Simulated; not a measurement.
Input and command of a calculation (plane waves; scalar-relativistic PAW potentials unless the input names others):

```yaml
crystal:
  lattice:
    - [0.0, 2.4281527585, 2.4281527585]
    - [2.4281527585, 0.0, 2.4281527585]
    - [2.4281527585, 2.4281527585, 0.0]
  atoms:
    - { symbol: "Y", position: [0.0, 0.0, 0.0] }
    - { symbol: "N", position: [0.5, 0.5, 0.5] }
basis:
  ecutwfc: 420
kpoints:
  mp_grid: { grid: [12, 12, 12] }
hamiltonian:
  xc: pbe
scf:
  occupations: { method: gaussian, width: 0.01 }
  max_iter: 75
output:
  forces: true
  EIGENVALUES: true
  stress: true
```

```bash
dft run input.yaml --threads 1 --pin off --max-ram 2560MiB --backend cpu --events-out ev --progress --plain --runs-dir out
```

Task: What will the program do with this input?

Result: The program refuses it, because of a misspelt key (the key output.eigenvalues typed as EIGENVALUES). With the key spelt rightly it is accepted.

Abridged log:
```
Error: YAML parse error: error: line 20 column 3: unknown field `EIGENVALUES`, expected one of write_density, write_potential, write_potential_components, volumetric_format, write_bands, fatbands, populations, hubbard, elf, band_densities, bader, dos, optics, efg, charged_corrections, wannier, polarization, topological_invariants, transmission, current_voltage, crpa, pair_interaction, rpa_energy, embedding, core_levels, xc_energy_on_converged_density, boltztrap, local_orbitals, orbitals, eigenstates, states_by_energy, atomic_orbital_hamiltonian, active_space, given_orbital_levels, support_matr ...
  --> <input>:20:3
   |
18 | output:
19 |   forces: true
20 |   EIGENVALUES: true
   |   ^ unknown field `EIGENVALUES`, expected one of write_density, write_potential, write_potential_components, volumetric_format, write_bands, fatbands, populations, hubbard, elf, band_densities, bader, dos, optics, efg, charged_corrections, wannier, polarization, topological_invariants, transmission, current_voltage, crpa, pair_interaction, rpa_energy, embedding, core_levels, xc_energy_on_converged_density, boltztrap, local_orbitals, orbitals, eigenstates, states_by_energy, atomic_orbital_hamiltonian, active_space, given_orbital_levels, support_matrices, forces, stress, cutoff_correction,  ...
21 |   stress: true
   |
```